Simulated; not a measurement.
The system is HfW2.

```xyz
3
Lattice="0.0000 2.3735 6.9010 1.6182 0.0000 6.9010 1.6182 2.3735 0.0000" Properties=species:S:1:pos:R:3 pbc="T T T"
W     1.6182    2.3735    9.2926
W     1.6182    2.3735    4.5093
Hf    0.0000    0.0000    0.0000
```

The cell comes from a database or a generator and needn't be the stable form of this composition.

| Property | Result |
| --- | --- |
| Program | unnamed code |
| Task | relaxation of cell and atoms |
| Functional | BLYP |
| Potentials or basis | built-in PAW |
| Cutoff | 420 eV (not typed: the program's choice for these potentials) |
| k mesh | 10 × 10 × 10 |
| Occupations | fermi-dirac, width 0.05 eV |
| Spin | no spin polarisation |

At the start: volume 17.67 Å³/atom.

Question: Where does the relaxation end?

Answer: It ends after 6 steps and the volume is 18.29 Å³/atom (+3.5 %); space group Fmmm (No. 69, to 0.05 Å).

Step by step:
```tsv
step	energy change (eV)	largest force (eV/Å)	volume (Å³)
1	0.0000	0.0612	53.01
2	-0.0385	0.0117	55.10
3	-0.0392	0.0052	54.89
4	-0.0393	0.0028	54.85
5	-0.0393	0.0000	54.86
6	-0.0398	0.0000	54.86
```

Final structure:
```yaml
crystal:
  lattice:
    - [0.00000, 2.39796, 6.95848]
    - [1.64399, 0.00000, 6.95848]
    - [1.64399, 2.39796, 0.00000]
  atoms:
    - { symbol: W, position: [0.67379, 0.67379, 0.32621] }
    - { symbol: W, position: [0.32621, 0.32621, 0.67379] }
    - { symbol: Hf, position: [0.00000, 0.00000, 0.00000] }
```

Caveat: the plane-wave basis is chosen anew once the cell has moved, so the energies of steps on either side of that aren't comparable; the PAW data sets come from PBE, with cores solved anew for the run's functional, which leaves a small shift of forces and pressure.

Cost: the BLYP cell relaxation behind this (3 atoms in its input) took 48 s (wall time) on 2 threads of Arm Neoverse V2, with a peak memory of 0.53 GiB. The command was `dft run input.yaml --threads 2 --pin off --max-ram 5632MiB --backend cpu --events-out ev --progress --plain --runs-dir out`. The host was shared, so the time is rough. The program was a development build.
